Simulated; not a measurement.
CaF2:

```
CELL_PARAMETERS angstrom
3.74957 0.00000 0.00000
0.00000 3.74957 0.00000
0.00000 0.00000 3.02289
ATOMIC_POSITIONS crystal
Ca 0.00000 0.00000 0.50000
F 0.50000 0.00000 0.00000
F 0.00000 0.50000 0.00000
```

The cell comes from a database or a generator and needn't be the stable form of this composition.

Base run:

* Program: an electronic-structure code
* Functional: r2SCAN
* Potentials or basis: all-electron LAPW, scalar-relativistic
* Cutoff: 232 eV (chosen from the basis error)
* Basis error allowed: 0.002 eV/atom
* k mesh: 7 × 7 × 9
* Occupations: fermi-dirac, width 0.05 eV
* Spin: no spin polarisation

Its results: band gap on the k mesh 5.87 eV, indirect (least direct gap 6.40 eV); pressure -3.4 GPa.

Problem. The run is repeated on the same cell with these changes: functional from r2SCAN to PBEsol. What comes out?

Solution. Band gap on the k mesh 5.10 eV, indirect (least direct gap 5.64 eV); pressure -3.9 GPa.

r2SCAN gives the wider gap, since meta-GGAs in the generalised Kohn-Sham scheme recover part of the derivative discontinuity.

A k mesh can miss the band edges.

Wall times with 3 atoms in the input: PBEsol band structure, 6.5 s; r2SCAN band structure, 8.3 s. They ran on 2 threads of Arm Neoverse V2. The times give a sense of scale, and aren't a controlled comparison. The hosts were shared with other jobs. The program was a development build.
